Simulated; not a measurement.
Molecular dynamics on a 2×2×2 supercell (16 atoms) of CsCl (Fm-3m), relaxed with r2SCAN. Forces come from r2SCAN in a PAW code: a Nosé-Hoover thermostat at fixed volume, 1000 K, steps of 1 fs. Classical nuclei, no spin polarisation; a few dozen steps show the first response, not equilibrium.

```yaml
crystal:
  lattice:
    - [0.0, 7.004190663, 7.004190663]
    - [7.004190663, 0.0, 7.004190663]
    - [7.004190663, 7.004190663, 0.0]
  atoms:
    - { symbol: Cs, position: [0.0, 0.0, 0.0] }
    - { symbol: Cl, position: [0.25, 0.25, 0.25] }
    - { symbol: Cs, position: [0.0, 0.0, 0.5] }
    - { symbol: Cl, position: [0.25, 0.25, 0.75] }
    - { symbol: Cs, position: [0.0, 0.5, 0.0] }
    - { symbol: Cl, position: [0.25, 0.75, 0.25] }
    - { symbol: Cs, position: [0.0, 0.5, 0.5] }
    - { symbol: Cl, position: [0.25, 0.75, 0.75] }
    - { symbol: Cs, position: [0.5, 0.0, 0.0] }
    - { symbol: Cl, position: [0.75, 0.25, 0.25] }
    - { symbol: Cs, position: [0.5, 0.0, 0.5] }
    - { symbol: Cl, position: [0.75, 0.25, 0.75] }
    - { symbol: Cs, position: [0.5, 0.5, 0.0] }
    - { symbol: Cl, position: [0.75, 0.75, 0.25] }
    - { symbol: Cs, position: [0.5, 0.5, 0.5] }
    - { symbol: Cl, position: [0.75, 0.75, 0.75] }
kpoints:
  mp_grid: { grid: [2, 2, 2] }
hamiltonian:
  xc: r2scan
scf:
  occupations: { method: fermi_dirac, width: 0.086 }
md:
  ensemble: nvt_nose_hoover
  temperature: 1000
  timestep: 1.0
  n_steps: 30
  initial_velocities: maxwell_boltzmann
  seed: 2545
```

Command: `dft run input.yaml --threads 4 --pin off --max-ram 5529MiB --backend cpu --events-out ev --progress --plain --runs-dir out`.

Q: What wall time did it need on 4 threads of Arm Neoverse V1 (shared host), and how much host memory at the peak?

A: About 7 min, with a peak of 3.6 GiB.

Q: How do temperature and energy develop?

A: The temperature goes from 1000 K to 799 K in 30 fs. The thermostat hasn't had time to restore it. By the last step the atoms have moved 0.18 Å in the root mean square, the drift of the whole cell taken out, 0.29 Å at most.
```
step  t (fs)  T (K)  free energy F from step 0 (meV/atom)  kinetic energy (meV/atom)  largest force (eV/Å)
   0       0   1000                                   0.0                      121.2                  0.00
   1       1   1000                                   0.0                      121.2                  0.02
   2       2    999                                   0.1                      121.1                  0.03
   3       3    998                                   0.3                      120.9                  0.05
   4       4    996                                   0.5                      120.7                  0.07
   5       5    994                                   0.8                      120.4                  0.08
   6       6    991                                   1.1                      120.1                  0.10
   7       7    988                                   1.5                      119.7                  0.12
   8       8    984                                   2.0                      119.2                  0.13
   9       9    980                                   2.5                      118.7                  0.15
  10      10    975                                   3.0                      118.2                  0.16
  11      11    970                                   3.7                      117.5                  0.18
  12      12    964                                   4.3                      116.9                  0.19
  13      13    958                                   5.1                      116.1                  0.21
  14      14    952                                   5.9                      115.3                  0.22
  15      15    945                                   6.7                      114.5                  0.24
  16      16    938                                   7.6                      113.6                  0.26
  17      17    930                                   8.5                      112.7                  0.27
  18      18    922                                   9.5                      111.7                  0.29
  19      19    913                                  10.6                      110.7                  0.31
  20      20    904                                  11.7                      109.6                  0.33
  21      21    895                                  12.8                      108.5                  0.34
  22      22    886                                  14.0                      107.3                  0.36
  23      23    876                                  15.2                      106.1                  0.38
  24      24    866                                  16.4                      104.9                  0.40
  25      25    855                                  17.7                      103.6                  0.41
  26      26    845                                  19.0                      102.3                  0.43
  27      27    834                                  20.4                      101.0                  0.45
  28      28    822                                  21.8                       99.7                  0.46
  29      29    811                                  23.2                       98.3                  0.48
  30      30    799                                  24.7                       96.9                  0.50
```

Positions (Å) and forces (eV/Å) at step 30:
```
Cs  -0.128  -0.051   0.048     0.070   0.304  -0.200
Cl   3.454   3.667   3.540     0.071  -0.254  -0.026
Cs   3.537   3.398  -0.089    -0.002   0.168   0.198
Cl   6.766   6.968   3.370     0.319   0.023   0.282
Cs   3.643   0.050   3.480    -0.228   0.068   0.035
Cl   7.118   3.605   6.987    -0.164  -0.061   0.005
Cs   7.063   3.546   3.382    -0.045  -0.018   0.370
Cl  10.521   6.762   7.107    -0.169   0.301  -0.180
Cs  -0.063   3.370   3.581     0.265   0.153  -0.107
Cl   3.266   7.129   6.971     0.251  -0.289   0.120
Cs   3.466   7.042   3.524    -0.159   0.027   0.010
Cl   7.200  10.698   7.132    -0.207  -0.365  -0.269
Cs   3.482   3.507   6.985     0.280   0.025   0.022
Cl   7.003   6.983  10.434    -0.022   0.027   0.102
Cs   7.031   7.043   7.091    -0.030  -0.059  -0.201
Cl  10.657  10.640  10.551    -0.230  -0.052  -0.163
```
